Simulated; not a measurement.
A relaxation computed with an electronic-structure code, from input to last step.

```yaml
crystal:
  lattice:
    - [5.3556573295, 0.0, 0.0]
    - [-2.6778286648, 4.6381353014, 0.0]
    - [0.0, 0.0, 4.39442717]
  atoms:
    - { symbol: Ca, position: [0.0, 0.0, 0.0] }
    - { symbol: Pt, position: [0.33333333, 0.66666667, 0.0] }
    - { symbol: Pt, position: [0.66666667, 0.33333333, 0.0] }
    - { symbol: Pt, position: [0.5, 0.0, 0.5] }
    - { symbol: Pt, position: [0.5, 0.5, 0.5] }
    - { symbol: Pt, position: [0.0, 0.5, 0.5] }
basis:
  ecutwfc: 420
kpoints:
  mp_grid: { grid: [6, 6, 4] }
hamiltonian:
  xc: pbe
scf:
  occupations: { method: gaussian, width: 0.1 }
  lower_state_search: "off"
output:
  forces: true
  stress: true
  eigenvalues: true
relax:
  adjacent_minimum: "off"
  f_tol: 0.04
  max_steps: 70
  cell: { stress_tol: 0.4 }
```

```bash
dft run input.yaml --threads 1 --pin off --max-ram 2560MiB --backend cpu --events-out ev --progress --plain --runs-dir out
```

Level of theory: DFT PBE, scalar-relativistic, plane waves, PAW.

Of 4 frames 4 are shown, positions in Å and forces in eV/Å; the SCF threshold varies from step to step. Steps run on the plane waves of an earlier cell, with a Pulay correction in the pressure. The basis is chosen afresh for the last frame, the zero of the energies, and at times for earlier ones too; energy and pressure step there, also at an unchanged geometry. The mark taken_back stands on steps that the optimiser undid.

```xyz
6
Lattice="5.3557 0.0000 0.0000 -2.6778 4.6381 0.0000 0.0000 0.0000 4.3944" Properties=species:S:1:pos:R:3:forces:R:3 pbc="T T T" step=1 free_energy_over_end_meV_per_atom=6.23 pressure_GPa=4.01
Ca    0.0000    0.0000    0.0000    0.0000    0.0000    0.0000
Pt    0.0000    3.0921    0.0000    0.0000    0.0000    0.0000
Pt    2.6778    1.5460    0.0000    0.0000    0.0000    0.0000
Pt    2.6778    0.0000    2.1972    0.0000    0.0000    0.0000
Pt    1.3389    2.3191    2.1972    0.0000    0.0000    0.0000
Pt   -1.3389    2.3191    2.1972    0.0000    0.0000    0.0000
6
Lattice="5.4108 0.0000 0.0000 -2.7054 4.6859 0.0000 0.0000 0.0000 4.5255" Properties=species:S:1:pos:R:3:forces:R:3 pbc="T T T" step=2 free_energy_over_end_meV_per_atom=9.06 pressure_GPa=-4.65 taken_back
Ca    0.0000    0.0000    0.0000    0.0000    0.0000    0.0000
Pt    0.0000    3.1239    0.0000    0.0000    0.0000    0.0000
Pt    2.7054    1.5620    0.0000    0.0000    0.0000    0.0000
Pt    2.7054    0.0000    2.2628    0.0000    0.0000    0.0000
Pt    1.3527    2.3430    2.2628    0.0000    0.0000    0.0000
Pt   -1.3527    2.3430    2.2628    0.0000    0.0000    0.0000
6
Lattice="5.3730 0.0000 0.0000 -2.6865 4.6531 0.0000 0.0000 0.0000 4.4584" Properties=species:S:1:pos:R:3:forces:R:3 pbc="T T T" step=3 free_energy_over_end_meV_per_atom=0.14 pressure_GPa=0.00
Ca    0.0000    0.0000    0.0000    0.0000    0.0000    0.0000
Pt    0.0000    3.1021    0.0000    0.0000    0.0000    0.0000
Pt    2.6865    1.5510    0.0000    0.0000    0.0000    0.0000
Pt    2.6865    0.0000    2.2292    0.0000    0.0000    0.0000
Pt    1.3432    2.3266    2.2292    0.0000    0.0000    0.0000
Pt   -1.3432    2.3266    2.2292    0.0000    0.0000    0.0000
6
Lattice="5.3730 0.0000 0.0000 -2.6865 4.6531 0.0000 0.0000 0.0000 4.4584" Properties=species:S:1:pos:R:3:forces:R:3 pbc="T T T" step=4 free_energy_over_end_meV_per_atom=0.00 pressure_GPa=-0.01
Ca    0.0000    0.0000    0.0000    0.0000    0.0000    0.0000
Pt    0.0000    3.1021    0.0000    0.0000    0.0000    0.0000
Pt    2.6865    1.5510    0.0000    0.0000    0.0000    0.0000
Pt    2.6865    0.0000    2.2292    0.0000    0.0000    0.0000
Pt    1.3432    2.3266    2.2292    0.0000    0.0000    0.0000
Pt   -1.3432    2.3266    2.2292    0.0000    0.0000    0.0000
```

It took 20 s on 1 thread of AMD EPYC 7R43 64-Core Processor (Zen 3), with other jobs on the host, peak memory 0.47 GiB.

The k mesh is coarse. Spin–orbit coupling is left out, which can shift energies with elements as heavy as these.